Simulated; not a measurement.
## Two states of Cs$_{2}$KCrF$_{6}$

```
CELL_PARAMETERS angstrom
0.00000 4.47787 4.47787
4.47787 0.00000 4.47787
4.47787 4.47787 0.00000
ATOMIC_POSITIONS crystal
K 0.50000 0.50000 0.50000
Cr 0.00000 0.00000 0.00000
F 0.78500 0.21500 0.21500
F 0.21500 0.78500 0.21500
F 0.21500 0.78500 0.78500
F 0.78500 0.21500 0.78500
F 0.21500 0.21500 0.78500
F 0.78500 0.78500 0.21500
Cs 0.25000 0.25000 0.25000
Cs 0.75000 0.75000 0.75000
```

Method: PBE, with U_eff = 4.71 eV on Cr d (all-electron-ortho-atomic projectors); PAW, plane waves to 420 eV, 5×5×5 Γ-centred mesh, fermi-dirac occupations (width 0.0535 eV), atoms fixed.

State A: Cr2 up (collinear spin). State B: no moments (no spin polarisation).

Task: Compare the two self-consistent states.

Result: State A is lower by 488.5 meV an atom at zero smearing; in free energy at this smearing B lies +477.8 meV an atom from A.

| state | free energy (meV/atom) | largest moment in a small sphere (μB) | net moment (μB/cell) | gap on mesh (eV) | pressure (GPa) | largest force (eV/Å) |
| --- | --- | --- | --- | --- | --- | --- |
| A | 0.0 | 2.42 | 3.00 | 4.72 | 3.5 | 0.28 |
| B | 477.8 | 0.00 | 0.00 | metal | 2.7 | 0.07 |

Origin: a database entry at a rescaled volume. Caveats: odd electron count without spin polarisation, so a magnetic state may lie lower; the Fermi level lies in a narrow band between gaps, which spin or distortion may split.

Of two timed runs behind this (inputs of 10 atoms), the shorter needed 41 s of wall time and the longer 52 s, on 2 threads (processor not recorded). The program was a development build.
